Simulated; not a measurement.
## Barrier of one jump, Li in BeSe

Computed with an electronic-structure code, DFT PBEsol, scalar-relativistic, plane waves, PAW. (420 eV cutoff, 2×2×2 k-mesh, Gaussian smearing of 0.02 eV, no spin polarisation)

Host crystal, relaxed:

```
Be Se
1.0
     0.00000    2.56436    2.56436
     2.56436    0.00000    2.56436
     2.56436    2.56436    0.00000
Be Se
1 1
Direct
  0.00000 0.00000 0.00000
  0.25000 0.25000 0.25000
```

In a supercell of 16 host sites, interstitial Li hops to an equivalent place, moving 3.63 Å between the relaxed ends. Climbing-image nudged elastic band at fixed cell with images 0 (start) to 6 (end), the path measured over all atoms, converged to 0.05 eV/Å; the order of the saddle wasn't checked, and the small cell leaves errors of about a tenth of an eV.

Supercell rows in host cell vectors: 2 -2 0; 0 -2 2; 0 -2 0. Li was set at (0.500, 0.500, 0.500) of the host cell.

At the relaxed start Li has 4 Se at 2.28 Å, 6 Be at 2.62 Å.

A cell with an odd number of electrons and no spin polarisation is a metal by construction and may be lower with spin.

(1) What barrier does the band give, and what surrounds the atom at the top?

Results:

(1) 0.49 eV at image 5, where Li has 3 Se at 2.22 Å, 3 Be at 2.26 Å, 1 Se at 3.18 Å. An image lies below the start, so the start isn't the lowest place along this path.

Cost: 1 run of about 5.3 core-minutes, on AMD EPYC 9R14 (Zen 4) (shared hosts).